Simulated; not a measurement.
The system is TaO2.

```
CELL_PARAMETERS angstrom
5.00715 0.00000 0.00000
0.00000 5.00715 0.00000
0.00000 0.00000 2.87610
ATOMIC_POSITIONS crystal
Ta 0.50000 0.50000 0.00000
Ta 0.00000 0.00000 0.50000
O 0.78528 0.78528 0.00000
O 0.21472 0.21472 0.00000
O 0.28528 0.71472 0.50000
O 0.71472 0.28528 0.50000
```

The cell comes from a database or a generator and needn't be the stable form of this composition.

Base run:

```yaml
Program: an electronic-structure code
Functional: PBEsol
Potentials_or_basis: built-in PAW
Cutoff: "420 eV (not typed: the program's choice for these potentials)"
k_mesh: 6 × 6 × 9
Occupations: fermi-dirac, width 0.05 eV
Spin: no spin polarisation
Hubbard_terms: Ta d U = 5 eV
```

Its results: band gap on the k mesh none (metal or under the smearing width); pressure -3.0 GPa; largest force 0.096 eV/Å.

Question: The run is repeated on the same cell with these changes: hubbard terms from Ta d U = 5 eV to Ta d U = 6 eV. What comes out?

Answer: Band gap on the k mesh none (metal or under the smearing width); pressure -2.0 GPa; largest force 0.043 eV/Å.

Caveats: spin-orbit coupling is left out, which moves the levels of the heavy elements; U without spin polarisation on a metal has little footing; the PAW data sets come from PBE, with cores solved anew for the run's functional, which leaves a small shift of forces and pressure.

Timing: two timed runs behind this (PBEsol+U band structure; inputs of 6 atoms) needed 11 s of wall time each, on 2 threads of Arm Neoverse V1. Launch command: `dft run input.yaml --threads 2 --pin off --max-ram 5632MiB --backend cpu --events-out ev --progress --plain --runs-dir out`. The hosts were shared, and the program was a development build.
